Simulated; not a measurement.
Input and command of a calculation (plane waves; scalar-relativistic PAW potentials unless the input names others):

```yaml
crystal:
  lattice:
    - [2.458814022, 0.0, 0.0]
    - [0.0, 8.5228814198, 0.0]
    - [0.0, 0.0, 26.0979846874]
  atoms:
    - { symbol: C, position: [0.0, 0.0, 0.3256956467] }
    - { symbol: C, position: [0.5, 0.0, 0.3528930904] }
    - { symbol: C, position: [0.5, 0.0, 0.4072879777] }
    - { symbol: C, position: [0.0, 0.0, 0.4344854214] }
    - { symbol: C, position: [0.0, 0.0, 0.4892392026] }
    - { symbol: C, position: [0.5, 0.0, 0.5161596622] }
    - { symbol: C, position: [0.5, 0.0, 0.5713247585] }
    - { symbol: C, position: [0.0, 0.0, 0.599528607] }
    - { symbol: H, position: [0.5, 0.0, 0.6358177807] }
basis:
  ecutwfc: 420
kpoints:
  mp_grid: { grid: [12, 4, 1] }
hamiltonian:
  xc: pbesol
scf:
  occupations: { method: gaussian, width: 0.1 }
  convergence: { dr2_threshold: 1.0e-20 }
  max_iter: 100
output:
  forces: true
  eigenvalues: true
efield:
  axis: 3
  dipole_correction: true
  ramp_width: 0.04
```

```bash
dft run input.yaml --threads 1 --pin off --max-ram 2560MiB --backend cpu --events-out ev --progress --plain --runs-dir out
```

Abridged log:
```
Pseudopotentials: kind: paw
Pseudopotential: C, paw, valence charge 4, recommended cutoff 420 eV (normal)
Pseudopotential: H, paw, valence charge 1, recommended cutoff 420 eV (normal)
Functional definition: PBEsol
Crystal: 9 atoms, lattice volume = 546.914 Å³
Basis set: ecut = 420 eV, 10631 PW (Γ), exchange–correlation on 36×120×360 points (8 copies of the dense FFT grid, shifted against one another)
Bands: 26, of which v1, the nominal top of the filled ones, is band 17 counted from 1 (16 counted from 0)
Symmetry: 4 space group operations
Space group: Pmm2 (ITA 25), of the structure as read, at distance tolerance 8.2e-5 Å
k-points: 21 of 48
Initial density: superposition of atomic densities (neutral atoms: chi_scale 0, normalization atom), corrected by the library's trained network
Initial wavefunctions: pseudopotential atomic-orbital guess
Functional: x = pbesol(κ = 0.804, μ = 0.12345679), c = pbesol(β = 0.046)
SCF iter   1: F=—  HF=-1982.571346 eV  |F-HF|=—  |Δ(HF+E_count)|=         —  Δρ=1.19e-2  dr2=2.23e0  ethr=1.77e-3  p=0.170 e·Å  D=5.61e-2 V/Å  ΔV_dip=-1.46 eV  dr2_dipole=5.88e-1  V_vac-E_F(+/−)=5.12/6.58 eV  ⟨swp⟩=10.8  Hψ=3746  notcnv=0  defer=9
efield: sawtooth ramp at fractional position 0.9608 (placed from the atoms, in the widest stretch of the axis that holds none; the zero of the levels goes with the place), width 0.0400; the density the first Hamiltonian is built on has a dipole p = 0.170 e·Å; the dipole correction subtracts the counter field D = 5.61e-2 V/Å, which shifts the + side's vacuum level by -1.46 eV against the − side's; the planar-averaged density in the ramp window peaks in size at 1.5e-5 e/Å³
SCF iter   2: F=—  HF=-1982.455830 eV  |F-HF|=—  |Δ(HF+E_count)|=   1.16e-1  Δρ=9.68e-3  dr2=3.66e0  ethr=1.77e-3  p=0.308 e·Å  D=1.02e-1 V/Å  ΔV_dip=-2.66 eV  dr2_dipole=1.23e0  V_vac-E_F(+/−)=3.79/6.44 eV  ⟨swp⟩=3.8  Hψ=1155  notcnv=0  defer=78
SCF iter   3: F=—  HF=-1982.388143 eV  |F-HF|=—  |Δ(HF+E_count)|=   6.77e-2  Δρ=7.62e-3  dr2=1.45e0  ethr=1.77e-3  p=0.195 e·Å  D=6.47e-2 V/Å  ΔV_dip=-1.69 eV  dr2_dipole=3.76e-1  V_vac-E_F(+/−)=4.59/6.28 eV  ⟨swp⟩=2.8  Hψ=1013  notcnv=0  defer=72
SCF iter   4: F=—  HF=-1982.497329 eV  |F-HF|=—  |Δ(HF+E_count)|=   1.09e-1  Δρ=8.07e-3  dr2=1.77e0  ethr=1.77e-3  p=0.091 e·Å  D=2.99e-2 V/Å  ΔV_dip=-0.78 eV  dr2_dipole=5.71e-1  V_vac-E_F(+/−)=5.40/6.18 eV  ⟨swp⟩=2.5  Hψ=1063  notcnv=0  defer=79
SCF iter   5: F=—  HF=-1982.421001 eV  |F-HF|=—  |Δ(HF+E_count)|=   7.63e-2  Δρ=7.09e-3  dr2=1.53e0  ethr=1.77e-3  p=0.129 e·Å  D=4.27e-2 V/Å  ΔV_dip=-1.11 eV  dr2_dipole=4.86e-1  V_vac-E_F(+/−)=5.05/6.16 eV  ⟨swp⟩=2.0  Hψ=658  notcnv=0  defer=78
SCF iter   6: F=—  HF=-1982.411095 eV  |F-HF|=—  |Δ(HF+E_count)|=   9.91e-3  Δρ=6.84e-3  dr2=1.50e0  ethr=1.77e-3  p=0.123 e·Å  D=4.08e-2 V/Å  ΔV_dip=-1.07 eV  dr2_dipole=4.82e-1  V_vac-E_F(+/−)=5.03/6.10 eV  ⟨swp⟩=1.1  Hψ=586  notcnv=0  defer=75
SCF iter   7: F=—  HF=-1982.403642 eV  |F-HF|=—  |Δ(HF+E_count)|=   7.45e-3  Δρ=6.74e-3  dr2=1.47e0  ethr=1.77e-3  p=0.122 e·Å  D=4.04e-2 V/Å  ΔV_dip=-1.06 eV  dr2_dipole=4.76e-1  V_vac-E_F(+/−)=5.03/6.09 eV  ⟨swp⟩=1.0  Hψ=465  notcnv=0  defer=75
SCF iter   8: F=—  HF=-1982.444336 eV  |F-HF|=—  |Δ(HF+E_count)|=   4.07e-2  Δρ=6.60e-3  dr2=1.62e0  ethr=1.77e-3  p=0.100 e·Å  D=3.30e-2 V/Å  ΔV_dip=-0.86 eV  dr2_dipole=5.34e-1  V_vac-E_F(+/−)=5.15/6.01 eV  ⟨swp⟩=1.6  Hψ=508  notcnv=0  defer=75
   ...
SCF iter  39: F=—  HF=-1982.298446 eV  |F-HF|=—  |Δ(HF+E_count)|=  2.05e-12  Δρ=9.80e-11  dr2=8.56e-17  ethr=9.19e-19 (applied; sched 1.00e-12) p=0.202 e·Å  D=6.69e-2 V/Å  ΔV_dip=-1.75 eV  dr2_dipole=1.24e-17  V_vac-E_F(+/−)=4.32/6.06 eV  ⟨swp⟩=3.3  Hψ=1029  notcnv=0  defer=83
SCF iter  40: F=—  HF=-1982.298446 eV  |F-HF|=—  |Δ(HF+E_count)|=  1.59e-12  Δρ=3.84e-11  dr2=1.45e-17  ethr=9.19e-19 (applied; sched 1.00e-12) p=0.202 e·Å  D=6.69e-2 V/Å  ΔV_dip=-1.75 eV  dr2_dipole=2.29e-18  V_vac-E_F(+/−)=4.32/6.06 eV  ⟨swp⟩=2.0  Hψ=797  notcnv=0  defer=83
SCF iter  41: F=—  HF=-1982.298446 eV  |F-HF|=—  |Δ(HF+E_count)|=  2.50e-12  Δρ=1.89e-11  dr2=4.20e-18  ethr=9.19e-19 (applied; sched 1.00e-12) p=0.202 e·Å  D=6.69e-2 V/Å  ΔV_dip=-1.75 eV  dr2_dipole=1.47e-19  V_vac-E_F(+/−)=4.32/6.06 eV  ⟨swp⟩=2.2  Hψ=713  notcnv=0  defer=83
SCF iter  42: F=—  HF=-1982.298446 eV  |F-HF|=—  |Δ(HF+E_count)|=  6.82e-13  Δρ=1.32e-11  dr2=1.68e-18  ethr=9.19e-19 (applied; sched 1.00e-12) p=0.202 e·Å  D=6.69e-2 V/Å  ΔV_dip=-1.75 eV  dr2_dipole=2.96e-19  V_vac-E_F(+/−)=4.32/6.06 eV  ⟨swp⟩=2.0  Hψ=611  notcnv=0  defer=83
SCF iter  43: F=—  HF=-1982.298446 eV  |F-HF|=—  |Δ(HF+E_count)|=  9.09e-13  Δρ=4.92e-12  dr2=2.56e-19  ethr=9.19e-19 (applied; sched 1.00e-12) p=0.202 e·Å  D=6.69e-2 V/Å  ΔV_dip=-1.75 eV  dr2_dipole=1.45e-20  V_vac-E_F(+/−)=4.32/6.06 eV  ⟨swp⟩=1.0  Hψ=463  notcnv=0  defer=83
SCF iter  44: F=—  HF=-1982.298446 eV  |F-HF|=—  |Δ(HF+E_count)|=  3.64e-12  Δρ=3.55e-12  dr2=1.21e-19  ethr=9.19e-19 (applied; sched 1.00e-12) p=0.202 e·Å  D=6.69e-2 V/Å  ΔV_dip=-1.75 eV  dr2_dipole=1.12e-20  V_vac-E_F(+/−)=4.32/6.06 eV  ⟨swp⟩=1.0  Hψ=463  notcnv=0  defer=83
SCF iter  45: F=—  HF=-1982.298446 eV  |F-HF|=—  |Δ(HF+E_count)|=  4.55e-13  Δρ=1.89e-12  dr2=2.69e-20  ethr=9.19e-19 (applied; sched 1.00e-12) p=0.202 e·Å  D=6.69e-2 V/Å  ΔV_dip=-1.75 eV  dr2_dipole=1.75e-21  V_vac-E_F(+/−)=4.32/6.06 eV  ⟨swp⟩=1.0  Hψ=463  notcnv=0  defer=83
SCF iter  46: F=-1982.298446 eV  HF=-1982.298446 eV  |F-HF|=2.96e-12  |Δ(HF+E_count)|=  5.46e-12  Δρ=1.06e-12  dr2=6.53e-21  ethr=1.00e-12  p=0.202 e·Å  D=6.69e-2 V/Å  ΔV_dip=-1.75 eV  dr2_dipole=2.76e-22  V_vac-E_F(+/−)=4.32/6.06 eV  ⟨swp⟩=16.8  Hψ=2210  notcnv=0
SCF 1 converged in 46 iterations: F = -1982.298446 eV  dr2 = 6.53e-21
SCF converged after 46 iterations
Free energy (F): -1982.298446 eV
Harris-Foulkes:  -1982.298446 eV  (|F-HF|=2.96e-12)
Internal energy: -1982.259670 eV  (E = F + TS)
E sigma→0 (E₀):  -1982.279058 eV
Entropy (-TS):   -0.038777 eV (-4.309 meV/atom)
Fermi energy:    -3.496873 eV
Dipole field:    D = 0.066885 V/Å  (p = 0.202155 e·Å, saw-weighted, corrected)
Work function:   Φ+ = 4.3156 eV   Φ− = 6.0611 eV
Levels:          The Fermi level and band energies are counted from a zero that moves with the ramp; work functions are not
--- Forces (eV/Å), atoms counted from 1 ---
  atom   1  C      0.00000000     0.00000000     2.02641466
  atom   2  C      0.00000000     0.00000000    -3.01829570
  atom   3  C      0.00000000     0.00000000     1.20385399
  atom   4  C      0.00000000     0.00000000    -0.20968197
  atom   5  C      0.00000000     0.00000000     0.00090901
  atom   6  C      0.00000000     0.00000000     0.00027948
  atom   7  C      0.00000000     0.00000000    -0.00410446
  atom   8  C      0.00000000     0.00000000     0.00000498
  atom   9  H      0.00000000     0.00000000     0.00062197
```

One setting here is needlessly strict: a threshold far tighter than needed (scf.convergence.dr2_threshold: not typed → 1e-20). It leaves the result as it was and can only cost iterations: the run converged in 46 SCF iterations with an energy at zero smearing within 0.01 meV/atom of the reference's, largest force 3.018 eV/Å, no gap on the mesh. A reference run on usual settings, whose relaxation ended at this geometry, converged, and the end of its own relaxation has largest force 3.018 eV/Å (on an atom or along a direction that it held fixed), no gap on the mesh.

Time: 56 s on 1 thread of Intel(R) Xeon(R) Platinum 8488C (Sapphire Rapids) (shared host), peak memory 0.67 GiB.